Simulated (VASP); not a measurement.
# TiPt under changes of volume

One of the cells (16.587 Å³/atom); the others are scaled copies at fixed shape and fractional positions:

```
Pt Ti
1.0
     3.21314    0.00000    0.00000
     0.00000    3.21314    0.00000
     0.00000    0.00000    3.21314
Pt Ti
1 1
Cartesian
  0.0000 0.0000 0.0000
  1.6066 1.6066 1.6066
```

| Quantity | Value |
| --- | --- |
| Program | VASP 6.6.1 |
| Functional | PBE |
| Potentials or basis | VASP PAW PBE potentials, release 64 (Pt, Ti_sv) |
| Cutoff | 520 eV |
| k mesh | 8 × 8 × 8 |
| Occupations | fermi-dirac, width 0.05 eV |
| Spin | no spin polarisation |

```tsv
volume (Å³/atom)	energy over the lowest point (meV/atom)	pressure (GPa)
15.286	23.48	10.2
15.611	?	?
15.936	0.00	1.5
16.587	8.11	-5.4
16.912	21.94	-8.3
17.237	41.39	-10.9
```

Problem. What does the run at 15.611 Å³/atom give?

Solution. Energy over the lowest point 7.35 meV/atom; pressure 5.6 GPa.

Worked out: A Birch-Murnaghan fit of order 3 (a polynomial in V^(-2/3)) to the other rows has its minimum at 16.07 Å³/atom with B0 = V·E''(V) = 182 GPa and B' = 4.6. It gives 7.34 meV/atom at 15.611 Å³/atom, against the run's 7.35, and -dE/dV = 5.7 GPa, against 5.6.

Energies are extrapolated to zero smearing.

Run times: 5 timed runs behind this (PBE equation of state; inputs of 2 atoms) took 10 to 12 s of wall time each (median 12 s), on one MPI rank of AMD EPYC 9R45 (Zen 5). Launch command: `mpirun -np 1 vasp_std > vasp.out`. The hosts were shared, so the times are rough.
